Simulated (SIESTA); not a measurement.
Input of a SIESTA 5.4.2 run:

The input NiO2.fdf:

```
SystemName                      NiO2
SystemLabel                     NiO2
NumberOfSpecies                 2
NumberOfAtoms                   3
%block ChemicalSpeciesLabel
  1  28 Ni
  2   8 O
%endblock ChemicalSpeciesLabel

LatticeConstant                 1.0 Ang
%block LatticeVectors
     1.4021288975     0.8095194964     6.9742947559
    -1.4021288975     0.8095194964     6.9742947559
     0.0000000000    -1.6190389928     6.9742947559
%endblock LatticeVectors
AtomicCoordinatesFormat         Fractional
%block AtomicCoordinatesAndAtomicSpecies
     0.0000000000     0.0000000000     0.0000000000  1  Ni
     0.3787890000     0.3787890000     0.3787890000  2  O
     0.6212110000     0.6212110000     0.6212110000  2  O
%endblock AtomicCoordinatesAndAtomicSpecies

%block kgrid.MonkhorstPack
   11   0   0  0.0
    0  11   0  0.0
    0   0  11  0.0
%endblock kgrid.MonkhorstPack
XC.Functional                   GGA
XC.Authors                      PBE
PAO.BasisSize                   DZP
PAO.EnergyShift                 0.003 Ry
Mesh.Cutoff                     800 Ry
Spin                            polarized
%block DM.InitSpin
    1   1.000
    2   0.000
    3   0.000
%endblock DM.InitSpin
Spin.Fix                        true
Spin.Total                      0.00
OccupationFunction              FD
ElectronicTemperature           0.05 eV
MaxSCFIterations                200
SCF.MustConverge                false
SCF.Mixer.Method                Pulay
SCF.Mixer.Weight                0.1
SCF.Mixer.History               10
SCF.DM.Tolerance                5.0e-05
SCF.H.Tolerance                 1.0e-03 eV
WriteForces                     true
Charge.Mulliken                 end
%block PAO.Basis
  Ni 5
  n=3 0 2
    2.432 0.000
  n=4 0 2
    7.095 0.000
  n=3 1 2
    2.716 0.000
  n=4 1 1
    7.095
  n=3 2 2
    4.466 0.000
%endblock PAO.Basis
```

Potentials or basis: PseudoDojo 0.4 standard (PBE files), DZP (energy shift 0.003 Ry; two zetas on semicore shells).

Run with:

```console
$ siesta < NiO2.fdf > NiO2.out 2>&1
```

Question: Predict the largest force.

Answer: 0.306 eV/Å.

Question: Predict the pressure.

Answer: 2.6 GPa.

Forces in eV/Å, atoms in the order of the input:
```
Ni   0.000  0.000  0.000
O    0.000  0.000  0.306
O    0.000  0.000 -0.306
```

Caveat: short orbitals over semicore shells can move pressures by several GPa; the basis of atomic orbitals isn't converged, which shifts pressures, moduli and gaps; the total moment is fixed, so each spin has its own Fermi level.

The PBE single point behind this (3 atoms in its input) needed 5.2 min of wall time on one thread of Arm Neoverse V2. The host was shared, so the time is rough.
